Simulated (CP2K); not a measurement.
**ScCu in CP2K: the effect of functional**

Crystal: ScCu.

```
Cu Sc
1.0
     3.25600    0.00000    0.00000
     0.00000    3.25600    0.00000
     0.00000    0.00000    3.25600
Cu Sc
1 1
Direct
  0.00000 0.00000 0.00000
  0.50000 0.50000 0.50000
```

Alike in all runs:

* Program: CP2K 2026.2
* Task: single point
* Potentials or basis: POTENTIAL_UZH Cu GTH-PBE-q11, Sc GTH-PBE-q11; TZVP-MOLOPT-PBE-GTH basis
* Density cutoff: 9184 eV
* k mesh: 8 × 8 × 8
* Occupations: fermi-dirac, width 0.05 eV
* Spin: no spin polarisation

```tsv
functional	pressure (GPa)
PBE	?
LDA	-7.2
PBEsol	-3.9
vdW-DF-cx	-3.5
AM05	-3.8
optB88-vdW	-0.8
r2SCAN	-3.8
```

Problem. What does the run with functional PBE give?

Solution. Pressure 0.2 GPa.

Caveats: the basis of atomic orbitals isn't converged, which shifts pressures, moduli and gaps; the potentials were made for another functional, which shifts forces and pressure (some runs).

Time and hardware: 7 timed runs behind this (inputs of 2 atoms) took 1.7 to 4.2 min of wall time each (median 1.9 min), on one thread of Arm Neoverse V2. Among them: LDA single point, 1.7 min; r2SCAN single point, 4.2 min. This isn't a like-for-like benchmark. The hosts were shared with other jobs.
